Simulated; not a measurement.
## A series in volume scale on Sb

Periodic Kohn-Sham DFT of a crystal at fixed atoms, scaled to volume_scale times the given cell; pressure positive in compression, energy less spherical unpolarised free atoms, largest_vzz the field gradient of largest size among the nuclei. The results are calculated, by an electronic-structure code.

The cell before it is scaled or strained (space group I4/mmm, No. 139):
```
CELL_PARAMETERS angstrom
-1.50500 1.50500 2.48000
1.50500 -1.50500 2.48000
1.50500 1.50500 -2.48000
ATOMIC_POSITIONS crystal
Sb 0.00000 0.00000 0.00000
```

Settings of every row: method all-electron PAW; functional PBE; relativity scalar; k mesh 19x19x19; filling fermi-dirac; smearing width 0.05 eV; nucleus gaussian.

Atom start moment: 0 on all atoms.

Limits: all rows lie far from zero pressure; field gradient without spin-orbit coupling on heavy atoms; no gap: field gradients move with the k mesh; no spin-orbit coupling on heavy atoms.

```
row  volume scale  V (Å³/atom)  pressure (GPa)  largest V_zz (1e21 V/m^2)
  1          0.94       21.121          28.863                      3.693
  2          0.96        21.57               ?                          ?
  3          0.98        22.02          22.138                       3.89
  4          0.99       22.244          20.658                      3.928
  5             1       22.469          19.247                      3.958
  6          1.01       22.694          17.905                      3.981
  7          1.02       22.918           16.63                      3.999
  8          1.04       23.368          14.271                      4.032
  9          1.06       23.817          12.142                      4.075
```

Question: what pressure should row 2 give?

Worked fit of pressure. Take u = (V_r/V)^(2/3) − 1 with V_r = 22.581 Å³ an atom, which is twice the finite (Eulerian) strain; such expansions in the strain, on which the Birch-Murnaghan equation of state is built, carry the rest volume and the bulk modulus. The shown rows have u = 0.04557, 0.01691, 0.01007, 0.00332, -0.00332, -0.00983, -0.02258, -0.0349. Least squares give pressure = 18.5698 + 202.236 × u + 518.66 × u² GPa; a straight line predicts inner rows, each left out in turn, worse (root mean square 0.27 against 0.0021 GPa). The rows lie off it by 0.000, 0.000, -0.001, 0.000, 0.001, -0.002, 0.003, -0.001. The withheld row has u = 0.03101, so the fit gives 18.5698 + 202.236 × (0.03101) + 518.66 × (0.03101)² = 25.340 GPa.

The calculation gave 25.328 GPa. The fit lies 0.012 GPa (0.072 % of the column's range) above it; its largest miss of a shown row is 0.003 GPa.

The other values of row 2: largest V_zz 3.796 1e21 V/m^2.

Timing: 9 timed runs behind this took 7.8 to 16 s of wall time each (median 10 s), on one thread of Intel Xeon 6975P-C (Granite Rapids) or Intel Xeon Platinum 8488C (Sapphire Rapids). Launch command: `dft run input.yaml --threads 1 --pin off --max-ram 3072MiB --backend cpu --events-out ev --progress --plain --runs-dir out`. The hosts were shared, and the program was a development build.
